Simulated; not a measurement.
# NaTiO2 under changes of volume

One of the cells (10.613 Å³/atom); the others are scaled copies at fixed shape and fractional positions:

```
Ti Na O
1.0
     1.50659    0.86983    5.39905
    -1.50659    0.86983    5.39905
     0.00000   -1.73966    5.39905
Ti Na O
1 1 2
Direct
  0.50000 0.50000 0.50000
  0.00000 0.00000 0.00000
  0.23620 0.23620 0.23620
  0.76380 0.76380 0.76380
```

The cell comes from a database or a generator and needn't be the stable form of this composition.

```yaml
Program: an electronic-structure code
Functional: r2SCAN
Potentials_or_basis: all-electron LAPW, scalar-relativistic
Cutoff: 339 eV (chosen from the basis error)
Basis_error_allowed: 0.002 eV/atom
k_mesh: 10 × 10 × 10
Occupations: fermi-dirac, width 0.05 eV
Spin: no spin polarisation
```

| volume (Å³/atom) | energy over the lowest point (meV/atom) | pressure (GPa) | largest force (eV/Å) |
| --- | --- | --- | --- |
| 9.976 | 12.93 | 9.1 | 0.698 |
| 10.188 | 3.78 | 4.9 | 0.465 |
| 10.401 | 0.00 | 1.0 | 0.250 |
| 10.613 | ? | ? | ? |
| 10.825 | 6.43 | -5.5 | 0.134 |
| 11.038 | 15.70 | -8.3 | 0.306 |
| 11.250 | 28.46 | -10.8 | 0.464 |

Problem. What does the run at 10.613 Å³/atom give?

Solution. Energy over the lowest point 1.05 meV/atom; pressure -2.4 GPa; largest force 0.051 eV/Å.

Worked out: A Birch-Murnaghan fit of order 3 (a polynomial in V^(-2/3)) to the other rows has its minimum at 10.46 Å³/atom with B0 = V·E''(V) = 174 GPa and B' = 4.3 at fixed shape and positions, which overstates the stiffness. It gives 1.05 meV/atom at 10.613 Å³/atom, against the run's 1.05, and -dE/dV = -2.5 GPa, against -2.4.

Energies are extrapolated to zero smearing.

Caveats: an odd number of electrons without spin polarisation forces a metal; a magnetic or distorted state may lie lower.

The runs don't all hold the same shells in valence.

Timing: 7 timed runs behind this (r2SCAN single point; inputs of 4 atoms) needed 35 to 37 s of wall time each (median 36 s), on 2 threads of Arm Neoverse V1. Launch command: `dft run input.yaml --threads 2 --pin off --max-ram 6144MiB --backend cpu --events-out ev --progress --plain --runs-dir out`. The hosts were shared, so the times are rough. The program was a development build.
